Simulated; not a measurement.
ThSb:

```
Th Sb
1.0
     0.00000    3.15900    3.15900
     3.15900    0.00000    3.15900
     3.15900    3.15900    0.00000
Th Sb
1 1
Direct
  0.00000 0.00000 0.00000
  0.50000 0.50000 0.50000
```

Base run:

| Quantity | Value |
| --- | --- |
| Program | unnamed code |
| Functional | PBE |
| Potentials or basis | built-in PAW |
| Cutoff | 420 eV (not typed: the program's choice for these potentials) |
| k mesh | 7 × 7 × 7 |
| Occupations | fermi-dirac, width 0.05 eV |
| Spin | no spin polarisation |
| Hubbard terms | Th f U = 5 eV |

Its results: band gap on the k mesh none (metal or under the smearing width); pressure 4.2 GPa.

**Question.** The run is repeated on the same cell with these changes: hubbard terms from Th f U = 5 eV to Th f U = 2 eV. What comes out?

**Answer.** Band gap on the k mesh none (metal or under the smearing width); pressure 2.8 GPa.

Caveats: the magnetic or orbital state may not be the lowest; spin-orbit coupling is left out, which moves the levels of the heavy elements; U without spin polarisation on a metal has little footing; the U is typed as a test and isn't derived for this compound.

Of two timed runs behind this (inputs of 2 atoms), the shorter took 2.8 s of wall time and the longer 2.9 s, on 2 threads of Arm Neoverse V2. Launch command: `dft run input.yaml --threads 2 --pin off --max-ram 5632MiB --backend cpu --events-out ev --progress --plain --runs-dir out`. The hosts were shared with other jobs. The program was a development build.
